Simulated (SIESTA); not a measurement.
**SnS2 (Berndtite-2T): elastic constants with PBEsol**

The system is SnS2 (Berndtite-2T).

```
CELL_PARAMETERS angstrom
3.68599 0.00002 -0.00083
-1.84298 3.19216 0.00083
-0.00134 0.00077 5.63452
ATOMIC_POSITIONS crystal
Sn 0.00001 0.99999 0.00000
S 0.66659 0.33341 0.73625
S 0.33343 0.66657 0.26375
```

The cell isn't the ideal one: cell relaxed.

```yaml
Program: SIESTA 5.4.2
Task: elastic constants
Functional: PBEsol
Potentials_or_basis: PseudoDojo 0.4 standard (PBEsol files)
Basis: DZP (energy shift 0.003 Ry; two zetas on semicore shells)
Grid_cutoff: 500 Ry
Energy_shift: 0.003 Ry
k_mesh: 6 × 6 × 4
Occupations: fermi-dirac, width 0.05 eV
Spin: no spin polarisation
force_tolerance: 0.005 eV/Å
Hamiltonian_tolerance: 0.0001 eV
density-matrix_tolerance: 1e-05
```

```yaml
Voigt_bulk_modulus: 48 GPa
```

Elastic tensor in Voigt notation (GPa, in the Cartesian axes of the cell as first typed):
```
130  33  18  -3   0   0
 33 129  18   3   0   0
 18  18  31   0   0   0
 -3   3   0  15   0   0
  0   0   0   0  15  -3
  0   0   0   0  -3  48
```

All runs of the series together: 19 min on 1 thread of AMD EPYC 7R43 64-Core Processor (Zen 3) (shared host).

Caveat: the basis of atomic orbitals isn't converged, which shifts pressures, moduli and gaps.
